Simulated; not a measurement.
**ScPt: pressure against volume**

ScPt, Pm-3m, a = 3.303 Å. The structure is a COD entry; whether it is the stable form wasn't checked. The program: PBE, PAW, 420 eV, Γ-centred 14×14×14 mesh on 2 atoms, Gaussian smearing 0.10 eV; no spin polarisation. Symmetry fixes shape and atoms, so the cell is only scaled; pressure is positive in compression.

| V (Å³/atom) | P (GPa) |
| --- | --- |
| 15.861 | ? |
| 16.402 | 15.96 |
| 16.943 | 9.76 |
| 17.484 | 4.48 |
| 18.024 | -0.01 |
| 18.565 | -3.83 |
| 19.106 | -7.07 |
| 19.827 | -10.63 |

Question: Take V0 = 18.024 Å³/atom, count pressures from its P0 = -0.01 GPa, fit the third-order Birch–Murnaghan form to the other rows, and predict the missing pressure.

Answer: With the Eulerian strain f = ½[(V0/V)^(2/3) − 1] and y = (P − P0)/[3f(1 + 2f)^(5/2)], the form is the line y = B0 + 1.5 B0 (B0′ − 4) f. Rows (f, y): 0.03244, 140.2; 0.02105, 139.6; 0.01024, 138.9; -0.00976, 137.1; -0.01906, 136.1; -0.03079, 134.8. Means f = 0.0006867, y = 137.78; Σ(Δf)² = 0.003004, ΣΔfΔy = 0.2587; the slope is their ratio. y = 137.7 + 86.11 f GPa, so B0 = 137.7 GPa and B0′ = 4 + 2 × (86.11)/(3 × 137.7) = 4.42. At V = 15.861, f = 0.04448, y = 141.53 and P = 23.36 GPa. The run gave 23.24 GPa, so the fit is 0.12 GPa too high, a small miss on the scale of the series.

Spin–orbit coupling is left out, which can shift energies with elements as heavy as these.

Wall-clock times with 2 atoms in the input, where recorded: PBE single point (7 runs), 3.5 to 5.4 s each; PBE cell relaxation, 32 s. They ran on one thread of Intel Xeon Platinum 8375C (Ice Lake). The times give a sense of scale, and aren't a controlled comparison. The hosts were shared with other jobs. The program was a development build.
